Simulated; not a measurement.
# Cu3Pt (Pm-3m): electronic heat capacity and spin susceptibility from the density of states

Theory: DFT PBEsol, scalar-relativistic, plane waves, PAW.

Cutoff 420 eV; k points 12×12×12 on the computed 4-atom cell (Γ-centred); Gaussian smearing, width 0.10 eV; no spin polarisation.

Relaxed cell: Pm-3m, a = 3.666 Å, b = 3.666 Å, c = 3.666 Å, α = 90.00°, β = 90.00°, γ = 90.00°, 4 atoms in the primitive cell. Whether it is the stable form of this composition wasn't checked.

The density of states at the Fermi level is 1.786 states/eV in the cell of 4 atoms (1 formula unit; both spins, tetrahedra on a 18×18×18 mesh). Averaged over bins of 0.1 eV the density runs from 1.1 to 2.8 states/eV within 0.2 eV of the Fermi level, so the figure hangs on the exact place of that level.

Task: What Sommerfeld coefficient and Pauli susceptibility does this give?

Result: Per formula unit N(E_F) = 1.786 states/eV. γ = (π²/3) k_B² N(E_F) N_A = 2.357 mJ/(mol K²) per state/eV, so γ = 4.2 mJ/(mol K²), a mole of formula units. χ_P = μ_B² N(E_F) N_A = 3.23×10⁻⁵ emu/mol per state/eV gives 5.8×10⁻⁵ emu/mol. This is the bare band result: a measured γ of the same phase is as a rule larger by a factor 1 + λ from phonons and spin fluctuations, the spin part of χ is larger by the Stoner factor, and a measured χ also holds orbital and core terms. N(E_F) at one energy is sensitive to the mesh where the density of states has sharp peaks.

Spin-orbit coupling is left out, which matters for the bands of heavy elements.

Cost: 1 run of about 1 core-minutes, on Arm Neoverse V2 (shared hosts).